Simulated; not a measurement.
Runs of the program on NiPt. Symmetry: P4/mmm, No. 123, tetragonal system. The conventional cell has a = 2.710 Å, b = 2.710 Å, c = 3.578 Å, α = 90.00°, β = 90.00°, γ = 90.00°. Pt (site symmetry 4/mmm) has 8 Ni at 2.62 Å and 4 Pt at 2.71 Å as nearest neighbours. Ni (site symmetry 4/mmm) has 8 Pt at 2.62 Å and 4 Ni at 2.71 Å as nearest neighbours. The cell comes from a database or a generator and needn't be the stable form of this composition.

```tsv
task	level	spin	cell	k mesh	gap on the mesh (eV)	pressure (GPa)	moment (μB)	relaxed volume (Å³/atom)
relaxation of cell and atoms	PBEsol0	collinear, ferromagnetic start	relaxed	5 × 5 × 4	none	0.0	1.78	(b)
single point	B3LYP	collinear, ferromagnetic start	as given	5 × 5 × 4	none	17.3	1.42	-
single point	PBEsol0	collinear, ferromagnetic start	as given	5 × 5 × 4	none	1.3	1.78	-
relaxation of cell and atoms	HSE06	collinear, ferromagnetic start	relaxed	5 × 5 × 4	none	0.0	1.78	(a)
single point	HSE06	non-collinear, ferromagnetic start, SOC	as given	4 × 4 × 4	none	4.8	-	-
```

Alike in all rows: potentials or basis built-in PAW; cutoff (eV) 420; smearing fermi-dirac 0.05 eV; the mesh is coarse, so values aren't converged.

Problem. Fill in the values left out.

Solution. (a) 13.77; (b) 13.18.

Caveats: all runs use coarse meshes; the magnetic or orbital state may not be the lowest; the PAW data sets come from PBE, with cores solved anew for the run's functional, which leaves a small shift of forces and pressure; the thresholds are loose for stress (some runs); the plane-wave basis is chosen anew once the cell has moved, so the energies of steps on either side of that aren't comparable (some runs); so large a pressure means that the cell lies far from this level's equilibrium, or that cutoff or potentials fall short (some runs); moments are unreliable in this version under spin-orbit coupling with a hybrid or U, so they aren't listed (some runs).

A k mesh can miss the band edges, and rows without SOC leave out spin-orbit coupling on Pt.

A gap of «none» marks a metal or a gap under the smearing width.

Wall time of the runs with 2 atoms in the input: PBEsol0 single point, 48 s on one NVIDIA H100 GPU, with 2 threads; HSE06 single point with spin-orbit coupling, 97 s on one NVIDIA H100 GPU, with 2 threads; PBEsol0 cell relaxation, 2.4 min on one NVIDIA H100 GPU, with 2 threads; HSE06 cell relaxation, 2.9 min on 2 threads; B3LYP single point, 3.8 min on one NVIDIA H100 GPU, with 2 threads. They ran on 2 threads of AMD EPYC 7R13 (Zen 3) or Arm Neoverse V1, plus one NVIDIA H100 GPU for 4 of the runs. This isn't a like-for-like benchmark. The hosts were shared with other jobs. The program was a development build.
